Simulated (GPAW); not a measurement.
Runs of GPAW 26.7.0 on LiO. It takes space group P4/mmm (No. 123, tetragonal). The conventional cell has a = 2.672 Å, b = 2.672 Å, c = 2.132 Å, α = 90.00°, β = 90.00°, γ = 90.00°. O (site symmetry 4/mmm) is surrounded by 2 O at 2.13 Å and 8 Li at 2.17 Å. Around Li (site symmetry 4/mmm) lie 2 Li at 2.13 Å and 8 O at 2.17 Å. The cell comes from a database or a generator and needn't be the stable form of this composition.

```csv
task,level,potentials or basis,band path,band points,eigensolver,pressure (GPa)
band structure,r2SCAN,"GPAW PAW data sets (gpaw-data 1.2.1), pw","GXMGZRAZ,XR,MA",80,-,-3.8
band structure,LDA,"the program's PAW data sets (release 1.2.1) made for this functional, pw","GXMGZRAZ,XR,MA",80,-,-8.7
band structure,PBEsol,"PAW data sets generated in the run's folder for this functional, pw","GXMGZRAZ,XR,MA",80,-,(a)
band structure,BLYP,"PAW data sets generated in the run's folder for this functional, pw","GXMGZRAZ,XR,MA",80,davidson,0.7
```

Alike in all rows: no spin polarisation; cell as given; k mesh 10 × 10 × 12; cutoff (eV) 800; smearing fermi-dirac 0.05 eV.

**Question.** Estimate the missing entries.

**Answer.** (a) -5.4.

Caveats: an odd number of electrons without spin polarisation forces a metal; a magnetic or distorted state may lie lower; the PAW data sets were made with another functional, which shifts forces and pressure a little (some runs).

Not every run made on this cell is shown here.

Wall-clock times with 2 atoms in the input: BLYP band structure, 14 s; LDA band structure, 14 s; PBEsol band structure, 16 s; r2SCAN band structure, 40 s. They ran on one thread of Intel Xeon 6975P-C (Granite Rapids). The times give a sense of scale, and aren't a controlled comparison. The hosts were shared with other jobs.
